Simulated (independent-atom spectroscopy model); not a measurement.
Ion backscattering of EuNbO₃

Material: EuNbO₃, density 7.445 g/cm³ (from a cell in the Crystallography Open Database). Simulated ion backscattering from a thin film (Rutherford cross sections with L'Ecuyer screening, mean atomic weights, no energy loss or resonances); ideal resolution, and atoms about as light as the ion give no peak.

Conditions: 3 MeV ⁷Li ions, scattering angle 150°.

```tsv
energy (keV)	assignment	relative intensity	kinematic factor	cross section (b/sr)
515	O	3.4	0.1716	0.0653
2262	Nb	42.3	0.7540	2.46
2525	Eu	100.0	0.8416	5.81
```

Q: How do the shares of the listed intensity compare with the atomic fractions?

A: Eu: 68.6 % of the intensity, 20.0 % of the atoms; Nb: 29.0 % of the intensity, 20.0 % of the atoms; O: 2.3 % of the intensity, 60.0 % of the atoms. The Rutherford cross section grows roughly as Z².
